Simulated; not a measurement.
# AgPd (R-3m): relaxation of cell and ions in Python

What cell does AgPd (R-3m) relax to? Aim: a relaxation of cell and ions, for AgPd (R-3m), run from a script.

All numbers are computed with an electronic-structure code through its Python package. Level of theory: DFT PBE, plane waves, PAW.

## 1. Starting point

It takes space group R-3m (No. 166, trigonal). The conventional cell has a = 2.824 Å, b = 2.824 Å, c = 13.903 Å, α = 90.00°, β = 90.00°, γ = 120.00°. Around Ag (site symmetry -3m) lie 6 Ag at 2.82 Å and 6 Pd at 2.83 Å. Pd (site symmetry -3m) is surrounded by 6 Pd at 2.82 Å and 6 Ag at 2.83 Å.

The script holds or builds the structure itself.

## 2. The script

agpd_vcrelax.py reads:

```python
# -*- coding: utf-8 -*-
from pathlib import Path
import warnings

import dft as az
import matplotlib.pyplot as plt
import numpy as np

def edges_and_angles(cell):
    cell = np.asarray(cell)
    a, b, c = np.linalg.norm(cell, axis=1)
    cosines = cell[1] @ cell[2] / (b * c), cell[0] @ cell[2] / (a * c), cell[0] @ cell[1] / (a * b)
    return (a, b, c, *np.degrees(np.arccos(cosines)))

warnings.simplefilter("ignore", az.DeckWarning)

crystal = (
    az.Lattice.from_parameters(4.912775, 4.912775, 4.912775, alpha=33.405, beta=33.405, gamma=33.405)
    .atom("Ag", (0.0, 0.0, 0.0))
    .atom("Pd", (0.5, 0.5, 0.5))
)

base = (
    crystal.calculation()
    .functional("pbe")
    .basis(450)
    .kpoints(10, 10, 10)
    .occupations(az.OccupationsMethod.GAUSSIAN, width=150 * az.meV)
    .relax(force_tolerance=0.02, cell=True)
    .density()
    .potential()
    .electron_localization_function()
    .output_files(volumetric_format="npy")
)
steps = []


def follow(event):
    if event["event"] != "relax_step":
        return
    row = event["data"]
    steps.append(row)
    print(f"step {row['step']:3d}  E = {row['lagrangian_ev']:.5f} eV  Fmax = {row['allowed_force_max_ev_ang']:.4f} eV/A  P = {row['pressure_gpa']:.3f} GPa")


done = base.session().plan(threads=1).execute(on_event=follow)
r = done.report

first, last = steps[0], steps[-1]
symbols = [site.symbol for site in done.lattice.sites]
print(f"energy gained {first['lagrangian_ev'] - last['lagrangian_ev']:.4f} eV in {len(steps) - 1} steps")
for label, vectors in (("before", first["cell_ang"]), ("after", done.lattice.cell_ang)):
    print(label, "a b c (A) {:.4f} {:.4f} {:.4f}  angles {:.2f} {:.2f} {:.2f}".format(*edges_and_angles(vectors)), f" V = {abs(np.linalg.det(vectors)):.3f} A^3")
print("final stress (GPa):", np.round(np.diag(r["stress_gpa"]), 3) + 0.0)

print("atom   start x y z (A)              end x y z (A)")
for symbol, a, b in zip(symbols, first["positions_ang"], last["positions_ang"]):
    print(f"{symbol:3s}", " ".join(f"{v:8.4f}" for v in a), "  ", " ".join(f"{v:8.4f}" for v in b))

fig, (top, bottom) = plt.subplots(2, 1, sharex=True, figsize=(4.5, 4))
top.plot([s["lagrangian_ev"] - last["lagrangian_ev"] for s in steps], "o-")
top.set_ylabel("E - E(final) (eV)")
bottom.semilogy([max(s["allowed_force_max_ev_ang"], 1e-6) for s in steps], "s-")
bottom.set(xlabel="step", ylabel="largest force (eV/A)")
fig.tight_layout()
fig.savefig("relax.png", dpi=100)

moved = np.linalg.norm(np.array(last["positions_ang"]) - np.array(first["positions_ang"]), axis=1)
print("displacement by atom (A):", " ".join(f"{s}:{d:.3f}" for s, d in zip(symbols, moved)))

energy = r["free_energy_ev"]
print("AgPd: {:.6f} eV = {:.6f} Ry = {:.6f} Ha".format(energy, energy / 13.605693, energy / 27.211386))
print("Fermi level {:.4f} eV, {} k-points, {} symmetry operations".format(r["fermi_energy_ev"], r["n_kpoints"], r["n_symmetry_ops"]))

folder = Path(done.write_results("fields"))
print("densities in e/A^3, potentials in eV, ELF without unit")
for name in sorted(p.name for p in folder.glob("*.npy")):
    field = np.load(folder / name)
    print(f"{name:16s} {str(field.shape):16s} min {field.min():10.4f}  mean {field.mean():10.4f}  max {field.max():10.4f}")
```

## 3. The input behind the calls

The engine receives this input:

```yaml
crystal:
  lattice:
    a: 4.912775
    b: 4.912775
    c: 4.912775
    alpha: 33.405
    beta: 33.405
    gamma: 33.405
  atoms:
    - { symbol: Ag, position: [0.0, 0.0, 0.0] }
    - { symbol: Pd, position: [0.5, 0.5, 0.5] }
basis:
  ecutwfc: 450.0
kpoints:
  mp_grid:
    grid: [10, 10, 10]
hamiltonian:
  xc: pbe
scf:
  occupations:
    method: gaussian
    width: 0.15
relax:
  f_tol: 0.02
  cell: {}
output:
  write_density: true
  write_potential: true
  volumetric_format: npy
  elf: true
```

## 4. Running it

Run with:

```
> python agpd_vcrelax.py
```

Log:

```text
step   1  E = -14563.51031 eV  Fmax = 0.0000 eV/A  P = 3.571 GPa
step   2  E = -14563.51285 eV  Fmax = 0.0000 eV/A  P = -2.562 GPa
step   3  E = -14563.51902 eV  Fmax = 0.0000 eV/A  P = -0.165 GPa
step   4  E = -14563.51907 eV  Fmax = 0.0000 eV/A  P = 0.010 GPa
step   5  E = -14563.51953 eV  Fmax = 0.0000 eV/A  P = 0.009 GPa
energy gained 0.0092 eV in 4 steps
before a b c (A) 4.9128 4.9128 4.9128  angles 33.41 33.41 33.41  V = 32.005 A^3
after a b c (A) 4.9508 4.9508 4.9508  angles 33.46 33.46 33.46  V = 32.851 A^3
final stress (GPa): [-0.01   0.017  0.019]
atom   start x y z (A)              end x y z (A)
Ag    0.0000   0.0000   0.0000      0.0000  -0.0000   0.0000
Pd    6.5576   1.9677   1.2043      6.6071   1.9825   1.2134
displacement by atom (A): Ag:0.000 Pd:0.052
AgPd: -14563.519527 eV = -1070.398952 Ry = -535.199476 Ha
Fermi level 17.4765 eV, 116 k-points, 12 symmetry operations
densities in e/A^3, potentials in eV, ELF without unit
elf.npy          (20, 36, 20)     min     0.1433  mean     0.2483  max     0.8692
rho.npy          (20, 36, 20)     min     0.1000  mean     1.1263  max    21.1215
v_es.npy         (20, 36, 20)     min   -73.2413  mean    10.8993  max    21.5388
v_tot.npy        (20, 36, 20)     min  -100.2088  mean    -1.3616  max    13.6647
```

Run time: 13 s. Hardware: 1 thread of Intel Xeon 6975P-C (Granite Rapids), shared host; peak memory 0.53 GiB.

Lines on the test bed's own set-up are left out of the output.

A comment line of the script is reworded here; the code is as run.

## 5. The run's own record

The report of the run holds:

```
                                    item         value
                       SCF cycles in all            30
                         k-points solved           116
                             plane waves           695
                                   bands            23
                       valence electrons            37
                        free energy (eV)  -14563.51953
                        Fermi level (eV)        17.476
pressure (GPa; positive when compressed)          0.01
```

## 6. Path of the relaxation

The steps of the relaxation:

| step | E - E(step 1) (eV/cell) | largest force component (eV/Å) | pressure (GPa) | volume (Å³) |
| --- | --- | --- | --- | --- |
| 1 | 0.0000 | 0.0000 | 3.57 | 32.00 |
| 2 | -0.0025 | 0.0000 | -2.56 | 33.56 |
| 3 | -0.0087 | 0.0000 | -0.17 | 32.90 |
| 4 | -0.0088 | 0.0000 | 0.01 | 32.85 |
| 5 | -0.0092 | 0.0000 | 0.01 | 32.85 |

Step 1 is the start. Step 5 repeats the geometry before it on a plane-wave basis chosen anew for that cell, so its energy need not be comparable with the rows above.

Lengths and angles in the start's conventional setting:

|  | before | after | change |
| --- | --- | --- | --- |
| a (Å) | 2.824 | 2.850 | +0.9 % |
| b (Å) | 2.824 | 2.850 | +0.9 % |
| c (Å) | 13.903 | 14.008 | +0.8 % |
| volume (Å³/atom) | 16.00 | 16.43 | +2.6 % |
| shortest distance (Å) | 2.824 | 2.850 | +0.9 % |
| space group (0.01 Å) | R-3m | R-3m | same |

The run keeps the 12 symmetry operations of the start, so it could not have lowered the symmetry.

## 7. Density on the grid

The maps below are laid out on this run's own conventional cell (a, b, c = 2.850, 2.850, 14.008 Å).

Density in a lattice plane of the grid's cell (edges 2.85 and 14.01 Å, at 0.000 of the third edge), which holds Ag and Pd.

Ten even steps from '0' (0.10 e/Å³) to '9' (21.11 e/Å³):
```
100000
000000
000000
000000
000000
000000
000000
000000
100000
640004
100000
000000
000000
000000
000000
000000
000000
000000
100000
940004
```
Columns run along the first of these edges and rows up along the second, over one cell in 6 and 20 even steps from the bottom left corner. Atoms in the plane (fractional): Ag at (0.00, 0.00), Pd at (1.00, 0.50).

ELF in the same plane.

Values, 12 rows by 6 columns:
```
0.17 0.16 0.17 0.18 0.17 0.16
0.20 0.19 0.32 0.42 0.32 0.19
0.15 0.16 0.17 0.17 0.17 0.16
0.17 0.17 0.30 0.40 0.30 0.17
0.20 0.19 0.17 0.16 0.17 0.19
0.22 0.50 0.32 0.20 0.32 0.50
0.20 0.19 0.17 0.16 0.17 0.19
0.17 0.17 0.30 0.40 0.30 0.17
0.15 0.16 0.17 0.17 0.17 0.16
0.20 0.19 0.32 0.42 0.32 0.19
0.17 0.16 0.17 0.18 0.17 0.16
0.87 0.63 0.30 0.15 0.30 0.63
```
Columns run along the first of these edges and rows up along the second, over one cell in 6 and 12 even steps from the bottom left corner. Atoms in the plane (fractional): Ag at (0.00, 0.00), Pd at (1.00, 0.50).

Both are smooth fields of the valence electrons: close to the nuclei they are not physical.

## 8. Results

| quantity | value |
| --- | --- |
| free energy | -14563.5195 eV (-7281.7598 eV/atom) |
| moves of the relaxation | 3 |
| energy gained (ahead of the last change of basis) | 4.4 meV/atom |
| last largest force component | 0.0000 eV/Å |
| relaxed conventional cell | a = 2.850 Å, b = 2.850 Å, c = 14.008 Å, α = 90.00°, β = 90.00°, γ = 120.00° |
| space group at the end | R-3m |

In words: The volume grew by 2.6 % over 3 moves, and the space group stayed R-3m. Reading the output:
- Forces vanish by symmetry, so the ions can't move, and the end may be a saddle.
- The mesh is modest for a metal, so energies can be off by several to tens of meV an atom and pressures by half a GPa or more; differences at equal mesh fare better.
- The zero of the levels is a convention of the potentials, so an absolute Fermi energy is no work function.
- Energies along a relaxation are free energies. Rows at an unchanged volume are solved on a plane-wave basis chosen afresh for that cell, so the energy jumps there and such rows are no steps of the walk.
- Edges and angles that the script prints are those of the cell as typed, here a primitive one.
- Densities and potentials on the grid are those of the valence electrons, and inside the cores they hang on the potentials used.
- This cell is a computed structure, which may not be the phase found in nature.
